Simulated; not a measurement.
Runs of the program on LuSb. Symmetry: Fm-3m, No. 225, cubic system. Conventional cell: a = 6.079 Å, b = 6.079 Å, c = 6.079 Å, α = 90.00°, β = 90.00°, γ = 90.00°. Lu (site symmetry m-3m) has 6 Sb at 3.04 Å as nearest neighbours. Sb (site symmetry m-3m) has 6 Lu at 3.04 Å as nearest neighbours. The cell is a database's computed one.

```tsv
task	level	cell	k mesh	cutoff (eV)	smearing	gap on the mesh (eV)	pressure (GPa)
phonons	LDA	as given	6 × 6 × 6	239	fermi-dirac 0.05 eV	none	-
relaxation of cell and atoms	RPBE+D3(BJ)	relaxed	8 × 8 × 8	-	fermi-dirac 0.05 eV	-	0.0
elastic constants	LDA	as given	6 × 6 × 6	239	fermi-dirac 0.05 eV	none	-4.6
phonons	PBEsol	as given	6 × 6 × 6	239	fermi-dirac 0.05 eV	none	-
single point	PBE	as given	8 × 8 × 8	221	gaussian 0.02 eV	none	(a)
```

Alike in all rows: potentials or basis all-electron LAPW, scalar-relativistic; no spin polarisation; basis error allowed 0.001 eV/atom.

Estimate the missing entries.

(a) 0.5.

Caveats: the k mesh is thin for a metal, which can move the energy by tens of meV per atom (some runs); a metal's response needs a denser mesh (some runs); the cell is more than 3 GPa from zero pressure, which shifts response properties (some runs); elastic constants of metals need much finer meshes, so these are rough (some runs).

A k mesh can miss the band edges, and the runs leave out spin-orbit coupling on Lu, Sb.

A gap of «none» marks a metal or a gap under the smearing width.

Wall-clock times: PBE single point (2 atoms), 10 s; LDA phonon run, 41 s; PBEsol phonon run, 42 s; RPBE+D3(BJ) cell relaxation (2 atoms), 46 s; LDA elastic-constant run (2 atoms), 66 s. They ran on one thread of Arm Neoverse V2. The times give a sense of scale, and aren't a controlled comparison. The hosts were shared with other jobs. The program was a development build.
